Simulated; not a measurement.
**IrO2: uniaxial strain along a**

The task here is to estimate one member of a computed series from the others.

Computed with an electronic-structure code (DFT PBE, scalar-relativistic, plane waves, PAW, unless a step's input says otherwise).

2 further runs of the same task are left out: 2 set aside as unsound or not needed.

## The starting structure

It takes space group P4_2/mnm (No. 136, tetragonal). Conventional cell: a = 4.529 Å, b = 4.529 Å, c = 3.180 Å, α = 90.00°, β = 90.00°, γ = 90.00°. Around Ir (site symmetry mmm) lie 6 O at 1.98 to 2.01 Å. O (site symmetry m2m) is surrounded by 3 Ir at 1.98 to 2.01 Å.

Coordinates:

```cif
data_structure
_symmetry_space_group_name_H-M 'P4_2/mnm'
_symmetry_Int_Tables_number 136
_cell_length_a 4.5288
_cell_length_b 4.5288
_cell_length_c 3.1799
_cell_angle_alpha 90.000
_cell_angle_beta 90.000
_cell_angle_gamma 90.000
_cell_volume 65.22
loop_
_atom_site_label
_atom_site_type_symbol
_atom_site_symmetry_multiplicity
_atom_site_Wyckoff_symbol
_atom_site_fract_x
_atom_site_fract_y
_atom_site_fract_z
_atom_site_occupancy
Ir1 Ir 2 a 0.50000 0.50000 0.50000 1
O1 O 4 f 0.69158 0.69158 0.00000 1
```

It goes back to an entry of the Materials Project.

It is the result of an earlier relaxation at this level (volume 10.87 Å³/atom; gap on the mesh: none (metal)).

The unstrained cell comes from an earlier run at this level (6 atoms, E(σ→0) -26135.2556 eV, gap none (metal)).

Set-up of the first run:

File input.yaml:

```yaml
crystal:
  lattice:
    - [4.4382544332, 0.0, 0.0]
    - [0.0, 4.5514752096, 0.0]
    - [0.0, 0.0, 3.1957569651]
  atoms:
    - { symbol: Ir, position: [0.5, 0.5, 0.5] }
    - { symbol: Ir, position: [0.0, 0.0, 0.0] }
    - { symbol: O, position: [0.6915840353, 0.6915840353, 0.0] }
    - { symbol: O, position: [0.8084159647, 0.1915840353, 0.5] }
    - { symbol: O, position: [0.3084159647, 0.3084159647, 0.0] }
    - { symbol: O, position: [0.1915840353, 0.8084159647, 0.5] }
basis:
  ecutwfc: 420
kpoints:
  mp_grid: { grid: [8, 8, 12] }
hamiltonian:
  xc: pbe
scf:
  occupations: { method: gaussian, width: 0.1 }
output:
  forces: true
  stress: true
  eigenvalues: true
relax:
  adjacent_minimum: "off"
  f_tol: 0.008
  max_steps: 40
  cell: { stress_tol: 0.015, fix: [a, angles] }
```

Steps of the session up to this table: The cell strained by -2.0 %; The cell strained by +2.0 %; The cell strained by -4.0 %; At +4.0 %; At -6.0 %; Strain +6.0 %.

One table of the session follows, with a row left open; its other results are not shown here.

It belongs to the step «Energy and stress against strain (a metal throughout)». Lengths are those of the vectors of the cell that was run; stresses in GPa:

| strain (%) | ΔE (meV/atom) | a (Å) | b (Å) | c (Å) |
| --- | --- | --- | --- | --- |
| -6.0 | 13.1 | 4.257 | 4.725 | 3.195 |
| -4.0 | 5.9 | 4.348 | 4.662 | 3.190 |
| -2.0 | 1.5 | 4.438 | 4.596 | 3.185 |
| +0.0 | 0.0 | 4.529 | 4.529 | 3.180 |
| +2.0 | ? | ? | ? | ? |
| +4.0 | 6.2 | 4.710 | 4.391 | 3.170 |
| +6.0 | 14.3 | 4.801 | 4.322 | 3.165 |

Q: Estimate the row for strain (%) = +2.0 from the others.

Worked estimate for «ΔE (meV/atom)». A straight line through the neighbours (0.0, 0.0) and (4.0, 6.2) gives 0.0 + (6.2 − 0.0) × (2.0 − 0.0) / (4.0 − 0.0) = 3.1; a parabola fitted to 4 rows on both sides gives 1.5.

The run gave: ΔE (meV/atom): 1.5; a (Å): 4.619; b (Å): 4.460; c (Å): 3.175. In «ΔE (meV/atom)» the line misses by +1.6 and the parabola by 0.0.

ΔE is over the unstrained cell. Stress in GPa, positive in compression, on the Cartesian axes of the input. 

Caveats from the session: Spin polarisation is off in the runs that give these values; a magnetic solution could lie lower.

Wall times with 6 atoms in the input: PBE single point, 10 s; PBE cell relaxation (7 runs), 73 s to 2.9 min each. They ran on one thread of Arm Neoverse V2 (where recorded). This isn't a like-for-like benchmark. Some hosts were shared, so the times are rough. The program was a development build.
